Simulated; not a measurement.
# How much do the gradients of Ta5Si3 depend on the method?

Cell: a COD entry, ions relaxed with PBE at fixed cell.

Space group I4/mcm (No. 140); a = 6.5170, c = 11.8730 Å.

| site | Wyckoff | site symmetry | x | y | z |
| --- | --- | --- | --- | --- | --- |
| Ta1 | 16l | ..m | 0.1646 | 0.6646 | 0.1503 |
| Ta9 | 4c | 4/m.. | 0.0000 | 0.0000 | 0.0000 |
| Si11 | 4a | 422 | 0.0000 | 0.0000 | 0.2500 |
| Si13 | 8h | m.2m | 0.8699 | 0.3699 | 0.5000 |

One atom of each set is listed; the run and its k-mesh use a cell of 16 atoms with edges of 7.52, 7.52, 7.52 Å.

First run. Computed with an electronic-structure code: DFT, PBE, plane waves and PAW, scalar-relativistic, 420 eV cutoff, Γ-centred 8×8×8 k-points, Fermi–Dirac smearing 0.05 eV.

```tsv
site	V_zz (10²¹ V/m²)	η
Ta1	-9.27	0.76
Ta9	12.54	0.00
Si11	1.95	0.00
Si13	2.27	0.67
```

Second run. The same atoms and settings, except that the functional is r2SCAN and the cutoff is 500 eV.

Problem. What does the second run give?

Solution. 

| site | V_zz | η | change of V_zz |
| --- | --- | --- | --- |
| Ta1 | -8.97 | 0.76 | +0.30 |
| Ta9 | 12.42 | 0.00 | -0.12 |
| Si11 | 1.86 | 0.00 | -0.09 |
| Si13 | 2.27 | 0.63 | 0.00 |

The largest change of V_zz is on Ta1, from -9.27 to -8.97. In per cent, |V_zz| changes by -3 to -1 on Ta, 0 on Si (all sites that start above 2).

The run finds no gap above 0.1 eV (a metal, or nearly one), so the gradients can move by 10 % or more with the k-mesh. Without spin–orbit coupling the gradients at and beside Ta can be off by some per cent, at some sites by more. With these PAW files V_zz is typically within 2 to 3 % of all-electron values, but misses above 10 % occur on Ta.

Time and hardware: of two timed runs behind this (inputs of 16 atoms), the shorter took 42 s of wall time and the longer 63 s, on 4 threads of Intel Xeon Platinum 8488C (Sapphire Rapids). Launch command: `dft run input.yaml --threads 4 --pin off --max-ram 8192MiB --backend cpu --events-out ev --progress --plain --runs-dir out`. The hosts were shared, and the program was a development build.
